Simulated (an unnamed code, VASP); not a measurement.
**Two plane-wave programs on HgSe**

```xyz
2
Lattice="0.0000 2.9046 2.9046 2.9046 0.0000 2.9046 2.9046 2.9046 0.0000" Properties=species:S:1:pos:R:3 pbc="T T T"
Hg    0.0000    0.0000    0.0000
Se    2.9046    2.9046    2.9046
```

Alike in both runs: task electric field gradients; functional PBEsol; k mesh 10 × 10 × 10; occupations fermi-dirac, width 0.03 eV; no spin polarisation.

|  | VASP | unnamed code |
| --- | --- | --- |
| version | VASP 6.6.1 | unnamed code |
| potentials or method | VASP PAW PBE potentials, release 64 (Hg, Se) | PAW with the unnamed code's default frozen-core files, scalar-relativistic |
| plane-wave cutoff (eV) | 520 | 420 |
| valence electrons in the cell | 18 | 36 |

```csv
,VASP,unnamed code,unnamed code less VASP
pressure (GPa),-4.2,-4.5,-0.29
Vzz of the field gradient on the site that differs most (V/Å²),0.0,0.0,0.00
```

The two sets of potentials don't hold the same shells in valence. The unnamed code warned: «gradients_without_spin_orbit».

Caveats: the PAW data sets were made with another functional, which shifts forces and pressure a little (VASP). Spin-orbit coupling is left out, which matters for the levels of Hg.
